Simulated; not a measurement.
# TiO2: elastic constants

Aim: the elastic tensor from the stress of slightly strained cells, and the moduli that follow. Runs: reference run (LAPW); ions clamped (LAPW). Companion runs by PAW are cited.

Computed with an electronic-structure code (DFT r²SCAN, all-electron LAPW, scalar-relativistic unless said, unless a step's input says otherwise).

1 further run of the same task is left out (set aside as unsound or not needed). Runs told in other sessions of the task aren't counted.

## (1) The structure to begin with

Symmetry: P4_2/mnm, No. 136, tetragonal system. The conventional cell has a = 4.597 Å, b = 4.597 Å, c = 2.954 Å, α = 90.00°, β = 90.00°, γ = 90.00°. Around Ti (site symmetry mmm) lie 6 O at 1.95 to 1.98 Å. O (site symmetry m2m) has 3 Ti at 1.95 to 1.98 Å in its first shell of neighbours.

As a file:

```
Ti O
1.0
     4.59694    0.00000    0.00000
     0.00000    4.59694    0.00000
     0.00000    0.00000    2.95354
Ti O
2 4
Cartesian
  0.0000 0.0000 0.0000
  2.2985 2.2985 1.4768
  1.4004 1.4004 0.0000
  0.8981 3.6988 1.4768
  3.1966 3.1966 0.0000
  3.6988 0.8981 1.4768
```

Cartesian axes are those of the input's lattice vectors. The structure goes back to a database entry.

## (2) Reference run, LAPW

File input.yaml:

```yaml
crystal:
  lattice:
    - [4.59694320641, 0.0, 0.0]
    - [0.0, 4.59694320641, 0.0]
    - [0.0, 0.0, 2.95354104366]
  atoms:
    - { symbol: Ti, position: [0.0, 0.0, 0.0] }
    - { symbol: Ti, position: [0.5, 0.5, 0.5] }
    - { symbol: O, position: [0.304631324019, 0.304631324019, 0.0] }
    - { symbol: O, position: [0.195368675981, 0.804631324019, 0.5] }
    - { symbol: O, position: [0.695368675981, 0.695368675981, 0.0] }
    - { symbol: O, position: [0.804631324019, 0.195368675981, 0.5] }
kpoints:
  mp_grid: { grid: [6, 6, 8] }
scf:
  occupations: { method: fixed }
hamiltonian:
  xc: r2scan
  pseudopotentials: { kind: all_electron, lapw: { basis_error: 0.0005 } }
elastic:
  mode: relaxed_ion
  stencil: two_point
  amplitude: 0.008
```

Run with:

```sh
dft run input.yaml --threads 2 --pin off --max-ram 6144MiB --backend cpu --events-out ev --progress --plain --runs-dir out
```

## (3) Ions clamped, LAPW

input.yaml: that of step 2 with these lines changed.

```diff
@@ -20,3 +20,3 @@
 elastic:
-  mode: relaxed_ion
+  mode: clamped_ion
   stencil: two_point
```

(Steps that only read results are left out.)

**Question.** What will these runs give? Wanted: C11; C12; C13; C33; C44; C66; bulk, shear and Young's modulus; Debye temperature from sound speeds; universal anisotropy index.

As calculated:

```
                           quantity              value
                         C11 (LAPW)            290 GPa
                         C12 (LAPW)            197 GPa
                         C13 (LAPW)            164 GPa
                         C33 (LAPW)            517 GPa
                         C44 (LAPW)            128 GPa
                         C66 (LAPW)            236 GPa
    bulk, shear and Young's modulus  234, 120, 307 GPa
Debye temperature from sound speeds              789 K
         universal anisotropy index               1.67
```

**Reading.** All eigenvalues are positive, so the crystal is mechanically stable; by LAPW K = 234 and G = 120 GPa, K/G = 1.95, on the ductile side of Pugh's rough line at 1.75, which was drawn for metals. Young's modulus runs from 150 to 422 GPa with direction. PAW's constants lie within 1.1 GPa of LAPW's. Letting the ions relax lowers C11 most, from 328 to 290 GPa.

Time and hardware: 4 timed runs behind this (r2SCAN elastic-constant; inputs of 6 atoms) took 90 s to 37 min of wall time each, on 2 threads of Intel Xeon Platinum 8259CL (Skylake/Cascade Lake). The hosts were shared, and the program was a development build.
